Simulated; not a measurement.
A plane-wave DFT run (scalar-relativistic PAW potentials unless the input names others): input and command.

```yaml
crystal:
  lattice:
    - [3.2972134845, 0.0, 0.0]
    - [-1.6486067422, 2.8554706393, 0.0]
    - [0.0, 0.0, 5.2705261222]
  atoms:
    - { symbol: Sc, position: [0.3333333333, 0.6666666667, 0.25] }
    - { symbol: Sc, position: [0.6666666667, 0.3333333333, 0.75] }
basis:
  ecutwfc: 420
kpoints:
  mp_grid: { grid: [15, 15, 8] }
hamiltonian:
  xc: pbe
scf:
  occupations: { method: fermi_dirac, width: 5.0 }
  max_iter: 100
output:
  forces: true
  eigenvalues: true
  stress: true
```

```bash
dft run input.yaml --threads 1 --pin off --max-ram 1331MiB --backend cpu --events-out ev --progress --plain --runs-dir out
```

Abridged log:
```
Basis set: ecut = 420 eV, 977 PW (Γ), exchange–correlation on 48×48×72 points (8 copies of the dense FFT grid, shifted against one another)
Bands: 102, of which v1, the nominal top of the filled ones, is band 11 counted from 1 (10 counted from 0)
Symmetry: 24 space group operations
k-points: 135 of 1800
SCF iter   1: F=—  HF=-4328.633976 eV  |F-HF|=—  |Δ(HF+E_count)|=         —  Δρ=7.15e-2  dr2=3.37e0  ethr=1.77e-3  ⟨swp⟩=4.1  Hψ=49827  notcnv=0
SCF iter   2: F=—  HF=-4327.891468 eV  |F-HF|=—  |Δ(HF+E_count)|=   7.43e-1  Δρ=4.33e-2  dr2=1.35e0  ethr=1.77e-3  ⟨swp⟩=1.0  Hψ=15930  notcnv=0
SCF iter   3: F=—  HF=-4327.418418 eV  |F-HF|=—  |Δ(HF+E_count)|=   4.73e-1  Δρ=4.12e-3  dr2=1.18e-2  ethr=1.77e-3  ⟨swp⟩=1.0  Hψ=13770  notcnv=0
SCF iter   4: F=—  HF=-4327.417575 eV  |F-HF|=—  |Δ(HF+E_count)|=   8.44e-4  Δρ=3.78e-4  dr2=3.35e-5  ethr=5.39e-5  ⟨swp⟩=1.0  Hψ=13770  notcnv=0
SCF iter   5: F=—  HF=-4327.417620 eV  |F-HF|=—  |Δ(HF+E_count)|=   4.52e-5  Δρ=2.38e-5  dr2=1.17e-7  ethr=1.52e-7  ⟨swp⟩=2.9  Hψ=22064  notcnv=0
SCF iter   6: F=-4327.417620 eV  HF=-4327.417620 eV  |F-HF|=2.34e-9  |Δ(HF+E_count)|=   6.95e-8  Δρ=2.83e-6  dr2=4.07e-9  ethr=4.55e-10  ⟨swp⟩=5.8  Hψ=42181  notcnv=0
SCF 1 converged in 6 iterations: F = -4327.417620 eV  dr2 = 4.07e-9
SCF converged after 6 iterations
Free energy (F): -4327.417620 eV
Harris-Foulkes:  -4327.417620 eV  (|F-HF|=2.34e-9)
Internal energy: -4244.796288 eV  (E = F + TS)
E sigma→0 (E₀):  -4286.106954 eV
Entropy (-TS):   -82.621332 eV (-41310.666 meV/atom)
Fermi energy:    5.271786 eV
--- Forces (eV/Å), atoms counted from 1 ---
  atom   1  Sc     0.00000000     0.00000000     0.00000000
  atom   2  Sc     0.00000000     0.00000000     0.00000000
--- Stress (GPa, compression-positive) ---
       52.269048       0.000000       0.000000
        0.000000      52.269048       0.000000
        0.000000       0.000000      53.592684
  P = ⅓ Tr σ = 52.7103 GPa (527.103 kbar)
```

Task: What should be changed?

Result: The fault is a smearing of electronvolts (scf.occupations: {"method": "gaussian", "width": 0.1} → {"method": "fermi_dirac", "width": 5.0}, the first being the value of the sound run). Setting it back cures it. The run converged all the same, with an energy at zero smearing 7.2 eV/atom below the reference's, pressure 52.71 GPa, largest force 0.000 eV/Å, no gap on the mesh, so convergence alone doesn't show that an input is right. A reference run from the same start on usual settings converged with pressure -0.31 GPa, largest force 0.000 eV/Å, no gap on the mesh.

Run times: of two timed runs behind this (inputs of 2 atoms), the shorter needed 7.6 s of wall time and the longer 36 s, on one thread (processor not recorded). Among them: PBE single point, 7.6 s. The program was a development build.
